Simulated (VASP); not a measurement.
GaP, 4 atoms in the cell. It takes space group P6_3mc (No. 186, hexagonal). Conventional cell: a = 3.842 Å, b = 3.842 Å, c = 6.333 Å, α = 90.00°, β = 90.00°, γ = 120.00°. Ga (site symmetry 3m) has 4 P at 2.36 to 2.37 Å as nearest neighbours. Around P (site symmetry 3m) lie 4 Ga at 2.36 to 2.37 Å. Measurements of this composition are mostly on another form, of space group No. 216.

- Program: VASP 6.6.1
- Task: single point
- Functional: PBE
- Potentials or basis: VASP PAW PBE potentials, release 64 (Ga_d, P)
- Cutoff: 520 eV
- k mesh: 8 × 8 × 4
- Occupations: gaussian, width 0.021 eV
- Spin: no spin polarisation
- Further INCAR settings: ALGO = Normal; EDIFF = 1e-06; NBANDS = 26

Potentials or basis: VASP PAW PBE potentials, release 64 (Ga_d, P).

The run is started by

```bash
$ cat potpaw_PBE.64/Ga_d/POTCAR potpaw_PBE.64/P/POTCAR > POTCAR
$ mpirun -np 1 vasp_std > vasp.out
```

Hardware: 1 thread of Intel(R) Xeon(R) Platinum 8559C (Emerald Rapids), with other jobs on the host.

Task: How long does it take, and how much memory?

Result: It took 56 s on 1 thread of Intel(R) Xeon(R) Platinum 8559C (Emerald Rapids) (shared host), peak memory 0.21 GiB. Counts: scf iterations 13, k points 30.
